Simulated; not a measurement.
**GdBi2BrO4 (P4/mmm): the equilibrium volume**

Aim: the volume at which the pressure of GdBi2BrO4 (P4/mmm) vanishes.

Computed with an electronic-structure code (DFT r²SCAN, scalar-relativistic, plane waves, PAW, unless a step's input says otherwise).

2 further runs of the same task are left out: 2 set aside as unsound or not needed.

## (1) The system as given

Symmetry: P4/mmm, No. 123, tetragonal system. Conventional cell: a = 3.909 Å, b = 3.909 Å, c = 9.202 Å, α = 90.00°, β = 90.00°, γ = 90.00°. Around Gd (site symmetry 4/mmm) lie 8 O at 2.41 Å. Bi (site symmetry 4mm) is surrounded by 4 O at 2.25 Å. Br (site symmetry 4/mmm) has 8 Bi at 3.46 Å as nearest neighbours. O (site symmetry 2mm) has 2 Bi at 2.25 Å and 2 Gd at 2.41 Å as nearest neighbours.

Structure file:

```cif
data_structure
_symmetry_space_group_name_H-M 'P4/mmm'
_symmetry_Int_Tables_number 123
_cell_length_a 3.9087
_cell_length_b 3.9087
_cell_length_c 9.2025
_cell_angle_alpha 90.000
_cell_angle_beta 90.000
_cell_angle_gamma 90.000
_cell_volume 140.60
loop_
_atom_site_label
_atom_site_type_symbol
_atom_site_symmetry_multiplicity
_atom_site_Wyckoff_symbol
_atom_site_fract_x
_atom_site_fract_y
_atom_site_fract_z
_atom_site_occupancy
Gd1 Gd 1 a 0.00000 0.00000 0.00000 1
Bi1 Bi 2 h 0.50000 0.50000 0.72650 1
Br1 Br 1 b 0.00000 0.00000 0.50000 1
O1 O 4 i 0.50000 0.00000 0.84700 1
```

Starting moments: Gd 7.00 μB.

## (2) The first run (r²SCAN, 6×6×2 mesh)

The input, input.yaml:

```yaml
crystal:
  lattice:
    - [3.90874289, 0.0, 0.0]
    - [0.0, 3.90874289, 0.0]
    - [0.0, 0.0, 9.20247183]
  atoms:
    - { symbol: Gd, position: [0.0, 0.0, 0.0], spin: 7.0 }
    - { symbol: Bi, position: [0.5, 0.5, 0.7265] }
    - { symbol: Bi, position: [0.5, 0.5, 0.2735] }
    - { symbol: Br, position: [0.0, 0.0, 0.5] }
    - { symbol: O, position: [0.5, 0.0, 0.847] }
    - { symbol: O, position: [0.0, 0.5, 0.847] }
    - { symbol: O, position: [0.5, 0.0, 0.153] }
    - { symbol: O, position: [0.0, 0.5, 0.153] }
basis:
  ecutwfc: 500
kpoints:
  mp_grid: { grid: [6, 6, 2] }
hamiltonian:
  xc: r2scan
scf:
  occupations: { method: gaussian, width: 0.1 }
  lower_state_search: "off"
output:
  forces: true
  stress: true
  eigenvalues: true
  populations: true
  hubbard: { sites: [{ species: Gd, l: f }] }
magnetization:
  spin_polarized: true
```

Command:

```
$ dft run input.yaml --threads 8 --pin off --max-ram 14336MiB --backend cpu --events-out ev --progress --plain --runs-dir out
```

Log:

```text
Warning: RAYON_NUM_THREADS=8 ignored (pool sized by the plan → 8); use --threads N
Gd: projections on atomic orbitals take those of the free atom [Kr 4d10] 4f7 5s2 5p6 5d1 6s2, of charge +0.00 (hamiltonian.pseudopotentials.projection_atoms); the dataset's partial waves leave at most 2.5e-4 of an orbital's norm unspanned inside its sphere
Engine: dft, aarch64-unknown-linux-gnu
Pseudopotentials: kind: paw
Pseudopotential: Gd, paw, valence charge 18, recommended cutoff 500 eV (meta_gga), Gd.paw
Pseudopotential: Bi, paw, valence charge 15, recommended cutoff 500 eV (meta_gga), Bi.paw
Pseudopotential: Br, paw, valence charge 7, recommended cutoff 500 eV (meta_gga), Br.paw
Pseudopotential: O, paw, valence charge 6, recommended cutoff 500 eV (meta_gga), O.paw
Functional definition: r2SCAN
  parameter k0 = 0.174
  parameter k1 = 0.065
  parameter a1 = 4.9479
  exchange = r2scan_x(k0 = k0, k1 = k1, a1 = a1)
  correlation = r2scan_c
Crystal: 8 atoms, lattice volume = 140.598 Å³
Basis set: ecut = 500 eV, 3545 PW (Γ), exchange–correlation on 120×120×288 points (64 copies of the dense FFT grid, shifted against one another)
Bands: 52, of which v1, the nominal top of the filled ones, is band 40 counted from 1 (39 counted from 0)
Symmetry: 16 space group operations
Space group: P4/mmm (ITA 123), of the structure as read, at distance tolerance 5.2e-5 Å
Magnetic group: BNS 123.339 (UNI 999), of the structure as read, at distance tolerance 5.2e-5 Å
k-points: 20 of 72
Non-local potential: Gd, projectors of the file, l = 0: 3, l = 1: 2, l = 2: 2, l = 3: 3
Non-local potential: Bi, projectors of the file, l = 0: 2, l = 1: 2, l = 2: 2, l = 3: 2
Non-local potential: Br, projectors of the file, l = 0: 2, l = 1: 2, l = 2: 2
Non-local potential: O, projectors of the file, l = 0: 2, l = 1: 2, l = 2: 1
PAW form: soft (Blöchl's): semilocal exchange-correlation on the pseudo side does not see the compensation charge
PAW frozen core: Gd, regenerated for the run's functional (the file was generated under x = pbe(κ = 0.804, μ = 0.2195149727645171), c = pbe(β = 0.06672455060314922))
PAW frozen core: Bi, regenerated for the run's functional (the file was generated under x = pbe(κ = 0.804, μ = 0.2195149727645171), c = pbe(β = 0.06672455060314922))
PAW frozen core: Br, regenerated for the run's functional (the file was generated under x = pbe(κ = 0.804, μ = 0.2195149727645171), c = pbe(β = 0.06672455060314922))
PAW frozen core: O, regenerated for the run's functional (the file was generated under x = pbe(κ = 0.804, μ = 0.2195149727645171), c = pbe(β = 0.06672455060314922))
PAW one-centre angular grid: Gd, 2702 points (default); XC on 224 Gauss nodes
PAW one-centre angular grid: Bi, 590 points (default); XC on 160 Gauss nodes
PAW one-centre angular grid: Br, 302 points (default); XC on 160 Gauss nodes
PAW one-centre angular grid: O, 302 points (default); XC on 160 Gauss nodes
Initial density: superposition of atomic densities (chi_scale 0.1, normalization cell, long waves kept (reshape's long-wave potential 0.19 eV rms))
Starting moments: Σ|m| = 7 μB on 1 of 8 sites
Initial wavefunctions: pseudopotential atomic-orbital guess
Functional: x = r2scan, c = r2scan; τ floored in thin density (d = 2e-4 eV/Å³)
SCF iter   1: F=-38673.852077 eV  HF=-39243.342736 eV  |F-HF|=5.69e2  |Δ(HF+E_count)|=         —  Δρ=3.40e-1 (↑1.37e-1 ↓3.40e-1)  dr2=5.33e2  dr2_τ=1.03e0  dr2_m=1.65e1  M=1.780 μB ∫|m|=1.839 μB  β_m=0.30  ethr=3.10e-3  ⟨swp⟩=6.4  Hψ=7839  notcnv=0  defer=1
preconditioner: auto → Kerker (q_TF=auto, 2.478 Å⁻¹)  [metal: Δε(μ)=0.007 eV  Ē_g=15.565 eV  σ=0.100 eV  W_gap=0.04  n_scr=38 (ndim 8)  ℏωp=27.5 eV  f_vac=0.000  D(μ)=12.49/eV (n_scr^D=158)]
spin=Collinear: Kerker preconditioning applied to the charge; magnetization (m = ρ↑ − ρ↓) channel mixes plain (no charge-response kernel on spin).
SCF iter   2: F=-38494.414269 eV  HF=-39326.720240 eV  |F-HF|=8.32e2  |Δ(HF+E_count)|=    8.34e1  Δρ=4.29e-1 (↑4.29e-1 ↓2.33e-1)  dr2=7.38e2  dr2_τ=1.49e0  dr2_m=1.46e1  M=0.175 μB ∫|m|=0.392 μB  β_m=0.30  ethr=3.10e-3  ⟨swp⟩=8.5  Hψ=7477  notcnv=0  defer=168  κ⁻¹=1.0e0(r=1)
SCF iter   3: F=-39231.453713 eV  HF=-39238.348292 eV  |F-HF|=6.89e0  |Δ(HF+E_count)|=    8.84e1  Δρ=2.13e-1 (↑1.42e-1 ↓2.13e-1)  dr2=9.05e0  dr2_τ=1.24e0  dr2_m=3.99e1  M=6.935 μB ∫|m|=7.005 μB  β_m=1.00  ethr=3.10e-3  ⟨swp⟩=4.3  Hψ=6052  notcnv=0  defer=198  κ⁻¹=1.8e-3(r=2)
SCF iter   4: F=-39237.729468 eV  HF=-39226.583508 eV  |F-HF|=1.11e1  |Δ(HF+E_count)|=    1.18e1  Δρ=4.83e-2 (↑1.95e-2 ↓4.83e-2)  dr2=4.53e0  dr2_τ=1.57e-1  dr2_m=6.53e-1  M=7.000 μB ∫|m|=7.115 μB  β_m=1.00  ethr=3.10e-3  ⟨swp⟩=4.0  Hψ=6531  notcnv=0  defer=165  κ⁻¹=1.4e-4(r=3)
SCF iter   5: F=-39240.918643 eV  HF=-39231.785446 eV  |F-HF|=9.13e0  |Δ(HF+E_count)|=    5.20e0  Δρ=1.26e-2 (↑1.04e-2 ↓1.26e-2)  dr2=1.13e0  dr2_τ=1.86e-2  dr2_m=1.37e-2  M=7.000 μB ∫|m|=7.034 μB  β_m=1.20  ethr=3.10e-3  ⟨swp⟩=3.1  Hψ=4823  notcnv=0  defer=180
Mixer restart at iter 5: flushing history
spin-set hold released at iteration 5 (site moments contracting): the magnetisation degrees of freedom join the quasi-Newton model from the next iteration; the mixer history was flushed
SCF iter   6: F=-39241.398496 eV  HF=-39236.145576 eV  |F-HF|=5.25e0  |Δ(HF+E_count)|=    4.36e0  Δρ=9.17e-3 (↑9.17e-3 ↓8.96e-3)  dr2=7.73e-1  dr2_τ=6.15e-3  dr2_m=1.82e-3  M=7.000 μB ∫|m|=7.027 μB  β_m=1.20  ethr=1.43e-3  ⟨swp⟩=2.1  Hψ=4013  notcnv=0  defer=188  κ⁻¹=1.0e0(r=1)
SCF iter   7: F=-39242.104308 eV  HF=-39242.154878 eV  |F-HF|=5.06e-2  |Δ(HF+E_count)|=    6.01e0  Δρ=5.05e-3 (↑5.05e-3 ↓4.12e-3)  dr2=1.98e-1  dr2_τ=7.01e-3  dr2_m=6.45e-3  M=7.000 μB ∫|m|=7.041 μB  β_m=1.20  ethr=9.78e-4  ⟨swp⟩=3.8  Hψ=4971  notcnv=0  defer=154  κ⁻¹=8.6e-2(r=2)
SCF iter   8: F=-39242.061254 eV  HF=-39241.024057 eV  |F-HF|=1.04e0  |Δ(HF+E_count)|=    1.13e0  Δρ=2.55e-3 (↑2.15e-3 ↓2.55e-3)  dr2=3.60e-2  dr2_τ=2.40e-3  dr2_m=2.55e-3  M=7.000 μB ∫|m|=7.054 μB  β_m=1.20  ethr=2.51e-4  ⟨swp⟩=3.5  Hψ=4946  notcnv=0  defer=133  κ⁻¹=1.4e-2(r=3)
SCF iter   9: F=-39242.117677 eV  HF=-39241.501429 eV  |F-HF|=6.16e-1  |Δ(HF+E_count)|=   4.77e-1  Δρ=1.71e-3 (↑1.55e-3 ↓1.71e-3)  dr2=2.78e-2  dr2_τ=8.78e-4  dr2_m=5.12e-4  M=7.000 μB ∫|m|=7.050 μB  β_m=1.20  ethr=4.56e-5  ⟨swp⟩=2.4  Hψ=3858  notcnv=0  defer=133  κ⁻¹=3.6e-3(r=4)
SCF iter  10: F=-39242.191363 eV  HF=-39242.208263 eV  |F-HF|=1.69e-2  |Δ(HF+E_count)|=   7.07e-1  Δρ=9.79e-4 (↑9.79e-4 ↓7.51e-4)  dr2=1.06e-2  dr2_τ=6.95e-5  dr2_m=5.47e-5  M=7.000 μB ∫|m|=7.052 μB  β_m=1.20  ethr=3.52e-5  ⟨swp⟩=3.0  Hψ=4451  notcnv=0  defer=132  κ⁻¹=8.8e-4(r=5)
SCF iter  11: F=-39242.189347 eV  HF=-39242.174651 eV  |F-HF|=1.47e-2  |Δ(HF+E_count)|=   3.36e-2  Δρ=9.62e-4 (↑5.65e-4 ↓9.62e-4)  dr2=5.41e-3  dr2_τ=1.02e-4  dr2_m=1.31e-4  M=7.000 μB ∫|m|=7.056 μB  β_m=1.20  ethr=1.34e-5  ⟨swp⟩=2.0  Hψ=4089  notcnv=0  defer=131  κ⁻¹=8.1e-4(r=6)
SCF iter  12: F=-39242.192814 eV  HF=-39242.153196 eV  |F-HF|=3.96e-2  |Δ(HF+E_count)|=   2.15e-2  Δρ=4.78e-4 (↑4.31e-4 ↓4.78e-4)  dr2=1.84e-3  dr2_τ=1.00e-4  dr2_m=2.87e-5  M=7.000 μB ∫|m|=7.056 μB  β_m=1.20  ethr=6.84e-6  ⟨swp⟩=2.3  Hψ=3841  notcnv=0  defer=131  κ⁻¹=6.5e-4(r=7)
SCF iter  13: F=-39242.197637 eV  HF=-39242.198795 eV  |F-HF|=1.16e-3  |Δ(HF+E_count)|=   4.56e-2  Δρ=3.22e-4 (↑3.22e-4 ↓2.64e-4)  dr2=7.31e-4  dr2_τ=5.31e-6  dr2_m=5.17e-6  M=7.000 μB ∫|m|=7.055 μB  β_m=1.20  ethr=2.33e-6  ⟨swp⟩=2.6  Hψ=3932  notcnv=0  defer=130  κ⁻¹=1.5e-4(r=8)
SCF iter  14: F=-39242.197518 eV  HF=-39242.197386 eV  |F-HF|=1.33e-4  |Δ(HF+E_count)|=   1.41e-3  Δρ=2.92e-4 (↑2.20e-4 ↓2.92e-4)  dr2=3.43e-4  dr2_τ=1.97e-5  dr2_m=8.44e-6  M=7.000 μB ∫|m|=7.055 μB  β_m=1.20  ethr=9.26e-7  ⟨swp⟩=2.0  Hψ=3699  notcnv=0  defer=130  κ⁻¹=5.1e-5(r=8)
SCF iter  15: F=-39242.197878 eV  HF=-39242.198666 eV  |F-HF|=7.88e-4  |Δ(HF+E_count)|=   1.28e-3  Δρ=1.14e-4 (↑1.10e-4 ↓1.14e-4)  dr2=8.12e-5  dr2_τ=9.03e-7  dr2_m=7.38e-7  M=7.000 μB ∫|m|=7.055 μB  β_m=1.20  ethr=4.34e-7  ⟨swp⟩=2.0  Hψ=3675  notcnv=0  defer=130  κ⁻¹=6.0e-5(r=8)
SCF iter  16: F=-39242.197908 eV  HF=-39242.198710 eV  |F-HF|=8.02e-4  |Δ(HF+E_count)|=   4.40e-5  Δρ=8.97e-5 (↑7.77e-5 ↓8.97e-5)  dr2=2.79e-5  dr2_τ=1.28e-6  dr2_m=2.92e-7  M=7.000 μB ∫|m|=7.056 μB  β_m=1.20  ethr=1.03e-7  ⟨swp⟩=2.1  Hψ=3220  notcnv=0  defer=131  κ⁻¹=5.0e-4(r=8)
SCF iter  17: F=-39242.197963 eV  HF=-39242.198016 eV  |F-HF|=5.32e-5  |Δ(HF+E_count)|=   6.94e-4  Δρ=4.89e-5 (↑4.59e-5 ↓4.89e-5)  dr2=9.24e-6  dr2_τ=1.63e-7  dr2_m=3.11e-8  M=7.000 μB ∫|m|=7.056 μB  β_m=1.20  ethr=3.53e-8  ⟨swp⟩=2.0  Hψ=3516  notcnv=0  defer=131  κ⁻¹=6.8e-5(r=8)
SCF iter  18: F=-39242.197969 eV  HF=-39242.197968 eV  |F-HF|=1.02e-6  |Δ(HF+E_count)|=   4.80e-5  Δρ=3.64e-5 (↑3.64e-5 ↓3.47e-5)  dr2=4.84e-6  dr2_τ=2.18e-7  dr2_m=3.62e-8  M=7.000 μB ∫|m|=7.055 μB  β_m=1.20  ethr=1.17e-8  ⟨swp⟩=2.0  Hψ=3523  notcnv=0  defer=131  κ⁻¹=2.1e-4(r=8)
SCF iter  19: F=-39242.197961 eV  HF=-39242.197990 eV  |F-HF|=2.86e-5  |Δ(HF+E_count)|=   2.20e-5  Δρ=1.75e-5 (↑1.75e-5 ↓1.72e-5)  dr2=9.94e-7  dr2_τ=1.56e-7  dr2_m=7.22e-8  M=7.000 μB ∫|m|=7.055 μB  β_m=1.20  ethr=6.13e-9  ⟨swp⟩=2.5  Hψ=3533  notcnv=0  defer=131  κ⁻¹=1.3e-4(r=8)
SCF iter  20: F=-39242.197970 eV  HF=-39242.197970 eV  |F-HF|=2.30e-7  |Δ(HF+E_count)|=   2.02e-5  Δρ=7.42e-6 (↑7.34e-6 ↓7.42e-6)  dr2=2.41e-7  dr2_τ=1.27e-8  dr2_m=1.64e-8  M=7.000 μB ∫|m|=7.055 μB  β_m=1.20  ethr=1.26e-9  ⟨swp⟩=2.9  Hψ=3636  notcnv=0  defer=131  κ⁻¹=9.6e-5(r=8)
SCF iter  21: F=-39242.197970 eV  HF=-39242.197971 eV  |F-HF|=1.09e-6  |Δ(HF+E_count)|=   1.40e-6  Δρ=3.87e-6 (↑3.87e-6 ↓3.61e-6)  dr2=1.11e-7  dr2_τ=1.60e-9  dr2_m=8.99e-10  M=7.000 μB ∫|m|=7.055 μB  β_m=1.20  ethr=1.27e-10  ⟨swp⟩=14.6  Hψ=11091  notcnv=0  κ⁻¹=7.0e-5(r=8)
SCF iter  22: F=-39242.197970 eV  HF=-39242.197971 eV  |F-HF|=1.05e-6  |Δ(HF+E_count)|=   7.57e-8  Δρ=3.37e-6 (↑3.37e-6 ↓2.82e-6)  dr2=5.35e-8  dr2_τ=2.31e-9  dr2_m=2.04e-9  M=7.000 μB ∫|m|=7.055 μB  β_m=1.20  ethr=1.27e-10  ⟨swp⟩=5.0  Hψ=7191  notcnv=0  κ⁻¹=8.1e-5(r=8)
SCF iter  23: F=-39242.197970 eV  HF=-39242.197970 eV  |F-HF|=1.28e-7  |Δ(HF+E_count)|=   1.07e-6  Δρ=2.64e-6 (↑2.64e-6 ↓1.73e-6)  dr2=2.53e-8  dr2_τ=6.84e-10  dr2_m=7.94e-10  M=7.000 μB ∫|m|=7.055 μB  β_m=1.20  ethr=6.77e-11  ⟨swp⟩=5.0  Hψ=7557  notcnv=0  κ⁻¹=5.3e-5(r=8)
SCF iter  24: F=-39242.197970 eV  HF=-39242.197970 eV  |F-HF|=3.75e-7  |Δ(HF+E_count)|=   2.55e-7  Δρ=1.19e-6 (↑1.11e-6 ↓1.19e-6)  dr2=9.59e-9  dr2_τ=3.33e-10  dr2_m=3.97e-10  M=7.000 μB ∫|m|=7.055 μB  β_m=1.20  ethr=3.20e-11  ⟨swp⟩=3.8  Hψ=5924  notcnv=0  κ⁻¹=7.5e-5(r=8)
SCF iter  25: F=-39242.197970 eV  HF=-39242.197970 eV  |F-HF|=4.69e-8  |Δ(HF+E_count)|=   3.47e-7  Δρ=9.15e-7 (↑8.00e-7 ↓9.15e-7)  dr2=4.00e-9  dr2_τ=7.34e-11  dr2_m=5.82e-11  M=7.000 μB ∫|m|=7.055 μB  ethr=1.21e-11  ⟨swp⟩=3.5  Hψ=6028  notcnv=0
SCF 1 converged in 25 iterations: F = -39242.197970 eV  dr2 = 4.00e-9
this state was not tested for a lower state beside it, because the mixer in use, unlike msr1, does not test its closes by its own steps (another_mixer; see scf.mixing.algorithm and scf.lower_state_search)
SCF converged after 25 iterations
Magnetization: 7.0000 μB (43.0000 up, 36.0000 down)
Absolute magnetization: 7.0560 μB (∫|ρ↑−ρ↓|, with the PAW one-centre terms)
Spin contamination: 0.0105 ħ² per cell (⟨S²⟩ above its minimum at these occupations)
Per-site moments (μB) at R_I (Å): [(6.8903965985753945, 0.993600278639275), (0.0005074264440294033, 0.9269070691272718), (0.0005074264440292516, 0.926907069127272), (0.0003171788941156921, 1.4279705936263691), (-0.005338298312060525, 0.9269070691272718), (-0.005338298312060552, 0.9269070691272718), (-0.005338298312060102, 0.926907069127272), (-0.005338298312060268, 0.926907069127272)]
Free energy (F): -39242.197970 eV
Harris-Foulkes:  -39242.197970 eV  (|F-HF|=4.69e-8)
Internal energy: -39242.197970 eV  (E = F + TS)
E sigma→0 (E₀):  -39242.197970 eV
Fermi energy:    9.853973 eV
--- Per-component energies (eV) ---
  E_band       = -240.652068
  E_kinetic    = 1844.196921
  E_local      = -8290.726081  (includes V_loc(G=0)·N_el)
  E_nonlocal   = 1677.883598
  E_hartree    = 3222.284261
  E_xc         = -1055.370620
  E_vxc        = -1136.577757  (∫ρ·V_xc dr)
  E_paw        = -30757.787591  (= ΣΔE_a)
  E_vpaw       = -848.885381  (= ΣTr[D̂ρ^β])
  E_aug_tail   = 0.003497  (compensation charges beyond the density's cutoff)
  E_vtau       = 68.883455  (kinetic-family band-sum trace: ∫τ·v_τ [+ j·A + Jᵃ·Aᵃ] dr)
  E_ewald      = -5884.486416
  E_core_change = 1.804462  (= ΣΔE_core)
  E_smearing   = -0.000000  (= −TS)
  E_closure    = -0.000000  (closes the sum)
  Σ components = -39242.197970   (vs F -39242.197970, Δ=0.00e0)
--- Forces (eV/Å), atoms counted from 1 ---
  atom   1  Gd    -0.00000000     0.00000000     0.00000000
  atom   2  Bi     0.00000000     0.00000000     0.44995242
  atom   3  Bi     0.00000000     0.00000000    -0.44995242
  atom   4  Br    -0.00000000    -0.00000000     0.00000000
  atom   5  O      0.00000000     0.00000000    -0.17848746
  atom   6  O     -0.00000000     0.00000000    -0.17848746
  atom   7  O      0.00000000     0.00000000     0.17848746
  atom   8  O     -0.00000000     0.00000000     0.17848746
  max |Σ_I F_I| component: 6.47e-27 eV/Å
--- Stress (GPa, compression-positive) ---
       -0.630914       0.000000       0.000000
        0.000000      -0.630914       0.000000
        0.000000       0.000000      -0.287060
  P = ⅓ Tr σ = -0.5163 GPa (-5.163 kbar)
--- Band table (eV; the first three rows and the last of 40) ---
  k-point 0 ↑: bands = ["-35.0694", "-13.9581", "-13.9537", "-13.7829", "-13.7740", "-13.7658", "-13.7658", "-13.7605", "-13.7605", "-13.6825", "-13.6822", "-12.5099", "-11.8093", "-11.8093", "-10.0349", "-8.8950", "-8.0515", "-7.7743", "-5.4729", "0.4767", "0.4989", "4.5436", "4.5436", "4.8428", "4.8428", "6.1389", "6.3731", "6.4143", "6.4243", "6.4243", "6.5174", "6.6238", "6.7066", "6.7066", "7.1708", "7.5613", "7.5613", "7.6584", "7.6584", "8.2708", "8.3756", "8.3756", "8.6653", "10.6290", "13.0324", "14.6687", "14.7463", "14.7463", "15.3003", "15.6511", "15.6511", "16.3021"]
  k-point 1 ↑: bands = ["-35.0694", "-13.9577", "-13.9540", "-13.7844", "-13.7725", "-13.7633", "-13.7633", "-13.7629", "-13.7629", "-13.6825", "-13.6823", "-12.5107", "-11.8093", "-11.8093", "-10.0271", "-8.9070", "-8.0515", "-7.7743", "-5.4614", "0.2064", "0.7758", "4.5034", "4.5034", "4.8946", "4.8946", "6.1413", "6.3356", "6.4137", "6.4243", "6.4243", "6.5195", "6.6238", "6.7169", "6.7169", "7.2781", "7.4710", "7.4710", "7.7216", "7.7216", "8.2651", "8.3732", "8.3732", "8.4414", "11.0943", "12.4236", "14.8118", "14.8756", "14.8756", "15.3003", "15.5146", "15.5146", "16.5263"]
  k-point 2 ↑: bands = ["-35.0668", "-13.9461", "-13.9376", "-13.8014", "-13.7979", "-13.7647", "-13.7627", "-13.7599", "-13.7541", "-13.6867", "-13.6861", "-12.4086", "-12.0324", "-11.8048", "-9.7477", "-8.8926", "-8.0388", "-7.8855", "-5.4040", "0.2512", "0.3831", "4.5381", "4.6779", "4.7001", "4.9317", "6.1740", "6.2383", "6.4172", "6.4207", "6.4269", "6.5201", "6.6085", "6.6938", "6.8337", "7.0025", "7.3033", "7.3612", "7.7074", "7.7320", "8.1538", "8.1715", "8.2291", "8.7284", "11.6055", "13.0107", "14.3083", "14.8911", "14.9427", "14.9705", "15.1036", "15.7978", "16.9533"]
  k-point 19 ↓: bands = ["-31.4171", "-13.9039", "-13.9039", "-13.8853", "-13.8853", "-13.7380", "-13.7280", "-13.7184", "-13.7149", "-13.6925", "-13.6924", "-10.6857", "-10.6857", "-9.3643", "-8.6276", "-8.6276", "-7.1950", "-7.1950", "-5.0028", "-1.4898", "-1.4565", "5.1061", "5.3786", "5.3786", "5.8899", "5.8899", "6.0278", "6.0777", "6.4665", "7.0760", "7.0760", "7.2434", "8.0426", "8.0844", "8.1681", "8.4431", "12.8974", "12.8974", "13.6556", "13.6781", "13.7260", "13.7260", "13.7989", "13.7989", "14.1298", "14.4875", "14.5478", "14.5693", "14.5693", "16.6008", "16.7801", "17.5552"]
--- Löwdin populations: 8 sites ---
  site symbol       q [e]    m [muB]
     0     Gd     16.8872     6.9822
     1     Bi     13.5966     0.0030
     2     Bi     13.5966     0.0030
     3     Br      7.4786    -0.0001
     4      O      6.7875     0.0014
     5      O      6.7875     0.0014
     6      O      6.7875     0.0014
     7      O      6.7875     0.0014
  spilling = 0.003684 (of n_electrons = 79.000000)
--- Occupation matrices: 1 shell (Löwdin-built; ε = 2.00e-2, provisional) ---
  Gd0 f_4F: site group D4h (4/mmm)
  Gd0 f_4F up     Tr n = 6.9962  λ = 0.999 0.999 0.999 1.000 1.000 1.000 1.000  [7× z3 0.14 (T1u 0.43) Eu(0.57)]
  Gd0 f_4F dn     Tr n = 0.0948  λ = 0.006 0.007 0.007 0.013 0.013 0.013 0.036  [6× z3 0.17 (T1u 0.50) Eu(0.67) | z(x2-y2) 1.00 (A2u 1.00) B2u(1.00)]
  Tr n, λ and their labels are of the run-group-symmetrised matrices; stabiliser: 16 of 32 elements of G0×{1,Θ} (closed), max defect 2.7e-15 at τ = 4.2e-3
```

Wall time 20 s (8 threads of Arm Neoverse V1, shared host); peak memory 1.2 GiB.

Read off: volume 17.575 Å³/atom, pressure -0.52 GPa, mesh gap 1.55 eV, moments in the atoms' spheres Gd 6.89 μB.

(Continued in part 2 of 2.)
